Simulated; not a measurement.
# NbAs: the effect of functional

NbAs:

```
Nb As
1.0
    -1.71427    1.71427    5.80080
     1.71427   -1.71427    5.80080
     1.71427    1.71427   -5.80080
Nb As
2 2
Direct
  0.50000 0.00000 0.50000
  0.75000 0.75000 0.00000
  0.91600 0.41600 0.50000
  0.16600 0.16600 0.00000
```

The cell isn't the ideal one: volume scaled by 0.98.

Alike in all runs:

| Quantity | Value |
| --- | --- |
| Program | unnamed code |
| Task | single point |
| Potentials or basis | all-electron LAPW, scalar-relativistic |
| Basis error allowed | 0.002 eV/atom |
| k mesh | 11 × 11 × 11 |
| Occupations | fermi-dirac, width 0.05 eV |
| Spin | no spin polarisation |

Q: One run gave: pressure -2.1 GPa; largest force 0.30 eV/Å. Which functional did it use?
A. PBEsol
B. LDA
C. r2SCAN

A: B.

```csv
functional,cutoff,pressure (GPa),largest force (eV/Å)
LDA,250 eV (chosen from the basis error),-2.1,0.30
PBEsol,251 eV (chosen from the basis error),1.2,0.31
r2SCAN,251 eV (chosen from the basis error),5.7,0.31
```

Runs at the PBE level aren't shown here.

Wall times with 4 atoms in the input: PBEsol single point, 2.6 min; LDA single point, 2.6 min; r2SCAN single point, 3 min. They ran on 2 threads of Arm Neoverse V1. This isn't a like-for-like benchmark. The hosts were shared, so the times are rough. The program was a development build.
